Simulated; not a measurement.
UAs2-type ThAs2

**What was measured.** A cell as deposited of tetragonal ThAs2 (space group P4/nmm), temperature not stated, from the Crystallography Open Database (1985), has a, c = 4.086, 8.575 Å and 23.86 Å³/atom.

Level of theory: DFT, PBE, scalar-relativistic, no spin polarisation; plane waves to 420 eV with PAW datasets, 8×8×4 k-mesh, Gaussian smearing of 0.05 eV; PAW files: the program's generated set soft_2.

```xyz
6
Lattice="4.1277 0.0000 0.0000 0.0000 4.1277 0.0000 0.0000 0.0000 8.5272" Properties=species:S:1:pos:R:3 pbc="T T T"
Th    2.0639    0.0000    2.3951
Th    0.0000    2.0639    6.1321
As    2.0639    0.0000    5.4524
As    0.0000    2.0639    3.0748
As    0.0000    0.0000    0.0000
As    2.0639    2.0639    0.0000
```

The start was a prototype's sites filled with these elements; the Crystallography Open Database holds the compound in this structure.

The geometry was relaxed with PBE and stays fixed; the gap of the first row includes a band path, the others are on their meshes. A negative pressure means that the level wants a smaller cell.

```csv
level,k-mesh,gap (eV),P (GPa),f electrons (Löwdin),rough cost (core-min)
PBE,8×8×4,metal,0.0,0.62,–
PBEsol,8×8×4,metal,-3.7,0.62,0.29
LDA,8×8×4,metal,-5.4,0.63,0.3
```

(1) What do the gap and the pressure become under r²SCAN (8×8×4, 500 eV)?

(2) And under PBE with spin–orbit coupling (8×8×4): gap, pressure?

Answers:

(1) Gap zero (metallic), pressure -0.1 GPa; cost about 40 core-seconds.

(2) Gap zero (metallic), pressure -0.1 GPa; cost of the order of 2.9 core-minutes.

**Reading the ladder.**

To first order a pressure P at this geometry moves the equilibrium volume by ΔV/V ≈ P/B0, with B0 = 90 GPa from PBE's equation of state: PBEsol −3.66/89.7 = −4.1 %, about 23.2 Å³/atom; LDA −5.35/89.7 = −6.0 %, about 22.8 Å³/atom (from 24.21). These are estimates, not relaxations.

The database's cell has 23.86 Å³/atom; among these estimates PBE comes closest.

The pressures rise from LDA over PBEsol to PBE. The gradient terms favour an uneven density and so weaken the binding; PBEsol's are smaller than PBE's, and LDA has none.

**Comparison.** The computed cell (4.128, 8.527 Å, 24.21 Å³/atom) differs from the database's by +1.5 % in volume, about +0.5 % in length. The axes miss by +1.0 %, −0.6 %, so errors cancel in the volume. PBE usually overestimates volumes by a few per cent.

Pressures are a third of the stress tensor's trace; costs are rough, on shared cores (Intel(R) Xeon(R) Platinum 8488C (Sapphire Rapids)).
